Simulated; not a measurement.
**BaCd₂P₂: what changed settings do**

The reference input for the program (plane-wave DFT with PAW):

```yaml
crystal:
  lattice:
    - [4.4372007001, 0.0, 0.0]
    - [-2.2186003501, 3.842728528, 0.0]
    - [0.0, 0.0, 7.61485279]
  atoms:
    - { symbol: Ba, position: [0.0, 0.0, 0.0] }
    - { symbol: Cd, position: [0.66666667, 0.33333333, 0.36968804] }
    - { symbol: Cd, position: [0.33333333, 0.66666667, 0.63031196] }
    - { symbol: P, position: [0.66666667, 0.33333333, 0.73157145] }
    - { symbol: P, position: [0.33333333, 0.66666667, 0.26842855] }
basis:
  ecutwfc: 420
kpoints:
  mp_grid: { grid: [6, 6, 2] }
hamiltonian:
  xc: pbe
scf:
  occupations: { method: gaussian, width: 0.1 }
output:
  forces: true
  stress: true
  eigenvalues: true
```

Command:

```bash
dft run input.yaml --threads 1 --pin off --max-ram 1331MiB --backend cpu --events-out ev --progress --plain --runs-dir out
```

The run converges in 7 SCF iterations on 14 irreducible k-points: pressure 0.27 GPa, largest force 0.159 eV/Å, gap on the sampled k-points 0.74 eV.

Settings here are deliberately varied, not converged. Each trial's input is given as a difference from the reference's; energies are extrapolated to zero smearing where there is one, and pressure is positive in compression.

Trial 1:

```diff
 basis:
-  ecutwfc: 420
+  ecutwfc: 300
 kpoints:
-  mp_grid: { grid: [6, 6, 2] }
+  mp_grid: { grid: [3, 3, 1] }
 hamiltonian:
-  xc: pbe
+  xc: r2scan
 scf:
+  max_iter: 30
+  convergence: { dr2_threshold: "1e-7 eV" }
 output:
-  forces: true
+  forces: false
```

The run converges in 7 SCF iterations on 3 irreducible k-points: pressure -0.40 GPa, gap on the sampled k-points 1.18 eV. It warns that the cutoff lies under the recommended one, 500 eV for these potentials; that the SCF threshold is loose for the stress.

Trial 2:

```diff
 hamiltonian:
-  xc: pbe
+  xc: rpbe
+  dispersion: d4
 scf:
-  occupations: { method: gaussian, width: 0.1 }
+  occupations: { method: fermi_dirac, width: "600 K" }
+  max_iter: 60
```

The run converges in 7 SCF iterations on 14 irreducible k-points: pressure -1.30 GPa, largest force 0.133 eV/Å, gap on the sampled k-points 0.84 eV. Forces of RPBE on these PAW sets can be off by 10 %.

Trial 3:

```diff
 basis:
-  ecutwfc: 420
+  ecutwfc: "20 Ha"
 kpoints:
-  mp_grid: { grid: [6, 6, 2] }
+  mp_grid: { grid: [3, 3, 2] }
```

The run converges in 7 SCF iterations on 6 irreducible k-points: energy 45.4 meV per atom above the reference, pressure 0.28 GPa, largest force 0.371 eV/Å, gap on the sampled k-points 0.70 eV.

Trial 4:

```diff
 kpoints:
-  mp_grid: { grid: [6, 6, 2] }
+  mp_grid: { grid: [2, 2, 2] }
 hamiltonian:
-  xc: pbe
+  xc: lda
```

The run converges in 8 SCF iterations on 4 irreducible k-points: pressure -3.92 GPa, largest force 0.643 eV/Å, gap on the sampled k-points 0.36 eV.

Trial 5:

```diff
 basis:
-  ecutwfc: 420
+  ecutwfc: 490
 kpoints:
-  mp_grid: { grid: [6, 6, 2] }
+  mp_grid: { grid: [2, 3, 2] }
 hamiltonian:
-  xc: pbe
+  xc: pbesol
 scf:
-  occupations: { method: gaussian, width: 0.1 }
+  occupations: { method: tetrahedron_uncorrected }
```

The run converges in 7 SCF iterations on 8 irreducible k-points: pressure -2.48 GPa, largest force 0.416 eV/Å, gap on the sampled k-points 0.57 eV. It warns that the printed bands weren't solved further after the SCF; that the mesh lowers the symmetry.

Trial 6:

```diff
 kpoints:
-  mp_grid: { grid: [6, 6, 2] }
+  mp_grid: { grid: [3, 3, 1] }
 hamiltonian:
-  xc: pbe
+  xc: revpbe
 scf:
-  occupations: { method: gaussian, width: 0.1 }
+  occupations: { method: fixed }
```

The run converges in 7 SCF iterations on 3 irreducible k-points: pressure 1.56 GPa, largest force 0.422 eV/Å, gap on the sampled k-points 0.84 eV. Forces of revPBE on these PAW sets can be off by 10 %.

Trial 7:

```diff
 hamiltonian:
-  xc: pbe
+  xc: pw92
```

The run converges in 7 SCF iterations on 14 irreducible k-points: pressure -4.42 GPa, largest force 0.049 eV/Å, gap on the sampled k-points 0.54 eV.

Trial 8:

```diff
 basis:
-  ecutwfc: 420
+  ecutwfc: "16 Ha"
 kpoints:
-  mp_grid: { grid: [6, 6, 2] }
+  mp_grid: { grid: [1, 1, 2] }
 hamiltonian:
-  xc: pbe
+  xc: r2scan
 scf:
+  convergence: { dr2_threshold: "1e-3 eV" }
 output:
-  forces: true
-  stress: true
+  forces: false
+  stress: false
```

The run converges in 6 SCF iterations on 2 irreducible k-points: gap on the sampled k-points 0.53 eV. It warns that the cutoff lies under the recommended one, 500 eV for these potentials; that not every printed level is settled.

Wall-clock times with 5 atoms in the input: revPBE single point, 6.3 s; LDA single point (2 runs), 7.2 to 11 s each; PBE single point (2 runs), 9.4 to 11 s each; r2SCAN single point (2 runs), 8.7 to 12 s each; PBEsol single point, 10 s; RPBE+D4 single point, 13 s. They ran on one thread (processor not recorded). Each time covers all that its run computed. The program was a development build.
